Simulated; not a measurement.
# CrN (Fm-3m): a single-point run

The task is a single-point run on CrN (Fm-3m). The structure is shown as the input types it.

Method: DFT PBE, scalar-relativistic, plane waves, PAW.

**1. The system as given**

The structure is cubic, space group Fm-3m (No. 225). The conventional cell has a = 4.144 Å, b = 4.144 Å, c = 4.144 Å, α = 90.00°, β = 90.00°, γ = 90.00°. Cr (site symmetry m-3m) has 6 N at 2.07 Å as nearest neighbours. N (site symmetry m-3m) is surrounded by 6 Cr at 2.07 Å.

Structure file:

```
Cr N
1.0
     0.00000    2.07200    2.07200
     2.07200    0.00000    2.07200
     2.07200    2.07200    0.00000
Cr N
1 1
Direct
  0.00000 0.00000 0.00000
  0.50000 0.50000 0.50000
```

**2. The calculation**

File input.yaml:

```yaml
crystal:
  lattice:
    - [0.0, 2.0720017665, 2.0720017665]
    - [2.0720017665, 0.0, 2.0720017665]
    - [2.0720017665, 2.0720017665, 0.0]
  atoms:
    - { symbol: Cr, position: [0.0, 0.0, 0.0], spin: 3.0 }
    - { symbol: "N", position: [0.5, 0.5, 0.5] }
basis:
  ecutwfc: 420
  ecutrho_ratio: 4
kpoints:
  mp_grid: { grid: [14, 14, 14] }
hamiltonian:
  xc: pbe
scf:
  occupations: { method: gaussian, width: 0.05 }
  max_iter: 80
output:
  forces: true
  stress: true
magnetization:
  Spin_polarized: true
```

On the command line:

```sh
> dft run input.yaml --threads 4 --pin off --max-ram 9216MiB --backend cpu --events-out ev --progress --plain --runs-dir out
```

Output:

```text
Error: YAML parse error: error: line 23 column 3: unknown field `Spin_polarized`, expected one of spin_polarized, noncollinear, spin_orbit, initial_magnetization, per_species, retry_lost_moments, magnetic_field, spin_locking, spin_spiral
  --> <input>:23:3
   |
21 |   stress: true
22 | magnetization:
23 |   Spin_polarized: true
   |   ^ unknown field `Spin_polarized`, expected one of spin_polarized, noncollinear, spin_orbit, initial_magnetization, per_species, retry_lost_moments, magnetic_field, spin_locking, spin_spiral
```

Wall time 0.02 s (4 threads of Arm Neoverse V1, shared host); peak memory 0.022 GiB.

**3. Diagnosis**

Nothing was computed: the input was turned down at the start. It says: «line 23 column 3: unknown field `Spin_polarized`, expected one of spin_polarized, noncollinear, spin_orbit, initial_magnetization, ...»

The suspect setting: magnetization.Spin_polarized is true. One keyword is written wrongly, so the input can't be read.

Remedy: spell the key as the program lists it.

**4. Again, with the input mended**

Other changes include scf.max_iter, output requests.

Edit input.yaml of step 2 so:

```diff
@@ -17,3 +17,2 @@
   occupations: { method: gaussian, width: 0.05 }
-  max_iter: 80
 output:
@@ -21,3 +20,5 @@
   stress: true
+  eigenvalues: true
+  populations: true
 magnetization:
-  Spin_polarized: true
+  spin_polarized: true
```

On the command line:

```sh
> dft run input.yaml --threads 4 --pin off --max-ram 9216MiB --backend cpu --events-out ev --progress --plain --runs-dir out
```

Excerpt of the output:

```text
[...]
Basis set: ecut = 420 eV, 331 PW (Γ), exchange–correlation on 40×40×40 points (8 copies of the dense FFT grid, shifted against one another)
[...]
Magnetic group: BNS 225.116 (UNI 1618), of the structure as read, at distance tolerance 2.6e-5 Å
k-points: 104 of 2744
[...]
SCF iter   1: F=—  HF=-3763.651912 eV  |F-HF|=—  |Δ(HF+E_count)|=         —  Δρ=1.27e-1 (↑1.27e-1 ↓5.45e-2)  dr2=4.47e0  dr2_m=6.12e-1  M=1.808 μB ∫|m|=1.851 μB  β_m=0.30  ethr=3.10e-3  ⟨swp⟩=3.5  Hψ=13128  notcnv=0
[...]
preconditioner: auto → none  [metal: Δε(μ)=0.005 eV  Ē_g=11.984 eV  σ=0.050 eV  W_gap=0.06  n_scr=8 (ndim 8)  ℏωp=29.2 eV  f_vac=0.000  D(μ)=2.11/eV (n_scr^D=26)  sad-step TF]
SCF iter   2: F=—  HF=-3762.695936 eV  |F-HF|=—  |Δ(HF+E_count)|=   9.56e-1  Δρ=4.51e-2 (↑4.51e-2 ↓3.44e-2)  dr2=9.32e-1  dr2_m=6.40e-2  M=2.175 μB ∫|m|=2.234 μB  β_m=0.38  ethr=3.10e-3  ⟨swp⟩=2.6  Hψ=6955  notcnv=0  defer=159
[...]
SCF iter   9: F=—  HF=-3762.419332 eV  |F-HF|=—  |Δ(HF+E_count)|=   1.98e-5  Δρ=2.98e-5 (↑2.98e-5 ↓2.47e-5)  dr2=2.64e-8  dr2_m=1.13e-7  M=2.418 μB ∫|m|=2.487 μB  β_m=0.90  ethr=4.58e-9  ⟨swp⟩=2.5  Hψ=4657  notcnv=0  defer=167
SCF iter  10: F=-3762.419332 eV  HF=-3762.419332 eV  |F-HF|=3.51e-10  |Δ(HF+E_count)|=   4.28e-8  Δρ=4.33e-6 (↑4.33e-6 ↓2.44e-6)  dr2=6.32e-10  dr2_m=1.76e-9  M=2.419 μB ∫|m|=2.487 μB  ethr=1.39e-10  ⟨swp⟩=3.4  Hψ=10970  notcnv=0
[...]
SCF converged after 10 iterations
Magnetization: 2.4186 μB (10.7093 up, 8.2907 down)
[...]
Free energy (F): -3762.419332 eV
[...]
E sigma→0 (E₀):  -3762.416986 eV
[...]
Fermi energy:    17.244291 eV
[...]
  P = ⅓ Tr σ = -0.5168 GPa (-5.168 kbar)
[...]
```

Run time: 3 s. Hardware: 4 threads of Arm Neoverse V1, shared host; peak memory 0.33 GiB.

**5. Results**

| quantity | value |
| --- | --- |
| first try | refused |
| cause | a misspelt key |
| second try | converged, 10 SCF cycles |
| energy (zero set by the potentials) | -3762.4193 eV |
| pressure | -0.52 GPa |
| gap on the mesh | none (metal on this mesh) |
| absolute moment | 2.49 μB |
| largest force | 0.000 eV/Å |

What this shows: The mended input goes through in 10 SCF cycles.
